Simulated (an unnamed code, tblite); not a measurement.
Mg₃ZnO₄: GFN2-xTB, run from Python

These are simulated results from tblite 0.8.0, not measurements. The cell began as a database structure and was relaxed with r2SCAN in plane waves (unnamed code). It may be hypothetical. All runs are without spin polarisation.

Space group Pm-3m (No. 221), cubic; a = 4.223 Å in the conventional setting, 9.41 Å³ an atom. Around Mg lie 6 O at 2.11 Å; around Zn lie 6 O at 2.11 Å; around O lie 4 Mg at 2.11 Å and 2 Zn at 2.11 Å; around O lie 6 Mg at 2.11 Å.

tblite solves periodic systems at the zone centre alone, so the script builds a cluster of 2×2×2 conventional cells (64 atoms), which folds in a coarse mesh of k points.

Input script:

```python
import json
from ase import Atoms
from ase.build import make_supercell
from ase.units import Bohr, GPa, Hartree
from tblite.interface import Calculator

atoms = Atoms(['Mg', 'Mg', 'Mg', 'Zn', 'O', 'O', 'O', 'O'],
              cell=[[4.2226153, 0.0, 0.0], [0.0, 4.2226153, 0.0], [0.0, 0.0, 4.2226153]],
              scaled_positions=[[0.0, 0.5, 0.5], [0.5, 0.0, 0.5], [0.5, 0.5, 0.0], [0.0, 0.0, 0.0], [0.5, 0.0, 0.0], [0.5, 0.5, 0.5], [0.0, 0.0, 0.5], [0.0, 0.5, 0.0]],
              pbc=True)
cluster = make_supercell(atoms, [[2, 0, 0], [0, 2, 0], [0, 0, 2]])
calc = Calculator('GFN2-xTB', cluster.numbers, cluster.positions / Bohr, lattice=cluster.cell[:] / Bohr, periodic=cluster.pbc)
calc.set('temperature', 0.02 / Hartree)
calc.set('max-iter', 150)
res = calc.singlepoint()
levels = res.get('orbital-energies') * Hartree
nv = round(res.get('orbital-occupations').sum() / 2)
cells = len(cluster) // len(atoms)
out = {'energy_per_cell': res.get('energy') * Hartree / cells, 'homo': levels[nv - 1], 'lumo': levels[nv],
       'stress': (-res.get('virial') * Hartree / cluster.get_volume() / GPa).tolist(), 'charges': res.get('charges')[:len(atoms)].tolist(), 'electrons': 2 * nv / cells}
json.dump(out, open('results.json', 'w'))
for key, value in out.items():
    print(key, value)
```

Command: `python run.py`.

The log:

```
------------------------------------------------------------
  cycle        total energy    energy error   density error
------------------------------------------------------------
      1     -134.7558763080  -1.3494083E+02   5.1578526E-01
      2     -143.5628778371  -8.8070015E+00   4.4552642E-01
      3     -140.6827310125   2.8801468E+00   3.8686434E-01
      4     -152.6012941659  -1.1918563E+01   1.1422687E-01
      5     -151.4717678504   1.1295263E+00   1.4058622E-01
      6     -152.2020451078  -7.3027726E-01   1.1325406E-01
      7     -152.7610155682  -5.5897046E-01   2.2620958E-02
      8     -152.6613065807   9.9708988E-02   4.1410146E-02
      9     -152.7127632074  -5.1456627E-02   3.2663448E-02
     10     -152.7946929599  -8.1929753E-02   6.8888844E-03
     11     -152.7910793001   3.6136599E-03   9.6427520E-03
     12     -152.7910446212   3.4678914E-05   9.6436930E-03
     13     -152.7941564509  -3.1118298E-03   6.5270127E-03
     14     -152.7955486565  -1.3922055E-03   4.2844982E-03
     15     -152.7964387763  -8.9011982E-04   6.7874906E-04
     16     -152.7964247159   1.4060438E-05   5.5775820E-04
     17     -152.7964306655  -5.9496454E-06   4.6774294E-04
     18     -152.7964297985   8.6706319E-07   4.7474561E-04
     19     -152.7964436626  -1.3864143E-05   3.0712192E-04
     20     -152.7964501716  -6.5089957E-06   1.8444003E-04
     21     -152.7964530776  -2.9059831E-06   7.5144308E-05
     22     -152.7964531968  -1.1919425E-07   5.0117852E-05
     23     -152.7964532552  -5.8385723E-08   2.5919530E-05
     24     -152.7964532756  -2.0473436E-08   2.7301290E-06
------------------------------------------------------------

energy_per_cell -519.7254091546685
homo -14.22939763678956
lumo -13.773554852722299
stress [[-46.385021858588125, -7.43497685246284e-08, -7.436123910991119e-08], [-7.434976846747835e-08, -46.38502192196561, -7.435395734821525e-08], [-7.436123882630046e-08, -7.435395737863158e-08, -46.385021856329786]]
charges [0.2460810286392412, 0.24608156702536232, 0.24608093913394247, 0.4500277077135692, -0.31328106220134044, -0.24844235121562752, -0.3132810624351987, -0.3132810545290945]
electrons 32.0
```

The cycle table is in hartree for the whole cluster, and the lines after it are in eV (the energy for one cell). The printed stress is in GPa and positive in compression, and the pressure is its mean diagonal.

GFN2-xTB gives a gap of 0.46 eV. On the same cell, plane-wave PBE (unnamed code, 6×6×6 k points and the special points) gives a gap of 2.34 eV and r2SCAN a gap of 3.05 eV; on shared hosts these took about 4.5 and 10 core-seconds on the 8-atom cell. Semilocal gaps usually lie below measured ones. xTB was fitted to molecules, so gaps, charges and pressures of solids can be far off, and the gap also depends on the size of the cluster.

The same script was run on cells scaled at fixed shape and fractional coordinates:

```csv
volume (Å³/atom),energy (meV/atom),"pressure (GPa, positive in compression)",gap (eV)
8.28,-327.0,-45.24,1.37
8.85,-164.5,-46.75,0.87
9.41,0.0,-46.39,0.46
9.98,160.8,-44.68,0.12
10.54,311.3,-40.71,0.00
```

The minimum lies beyond the smallest of these volumes.

xTB was fitted mostly to molecules, and a small cluster samples few k points, so gaps, pressures and kinks along a curve can be far from a solid's.
